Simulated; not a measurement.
HCl (I4mm) from a database structure, relaxed with r2SCAN+rVV10: the symmetry is I4mm (No. 107, tetragonal); a = 3.837 Å, c = 5.144 Å in the conventional setting, 18.93 Å³ an atom. Around H lie 1 Cl at 1.29 Å; around Cl lie 1 H at 1.29 Å. One-shot G0W0@r2SCAN in a PAW code on a 6×6×6 mesh (contour deformation, no spin-orbit coupling), from an r2SCAN gap of 5.897 eV over the mesh points (the G0W0 gap is direct on the mesh); the number N of bands summed and the screening cutoff rise together. The values are computed, spin-unpolarised, and not measurements.

```
  N  cutoff (eV)  1000/N  G0W0 gap (eV)
 65           80  15.385          8.784
146          140   6.849          8.957
```

Question: Lay a straight line in 1000/N through these rows.

Answer: The slope is -0.0203 eV per unit of 1000/N and the intercept 9.096 eV.

Question: Predict the gap at N = 265 (210 eV).

Answer: 9.096 + (-0.0203) × 3.774 = 9.019 eV; the run gives 9.044 eV, +0.025 eV from the line.

Question: With that run's result added, what limit do the last two rows suggest?

Answer: Their slope is (9.044 − 8.957)/(3.774 − 6.849) = -0.0283, which meets 1/N = 0 at 9.15 eV, against 9.096 eV from the first line. The slope steepens, so 1/N isn't yet asymptotic and the true limit probably lies higher still; the k mesh isn't extrapolated.

Cost: 3 timed runs behind this (inputs of 2 atoms) needed 2.9 to 27 min of wall time each, on 2 threads of Intel Xeon at 2.5 GHz (Skylake/Cascade Lake). Launch command: `dft run input.yaml --threads 2 --pin off --max-ram 3686MiB --backend cpu --events-out ev --progress --plain --runs-dir out`. The hosts were shared with other jobs. The program was a development build.
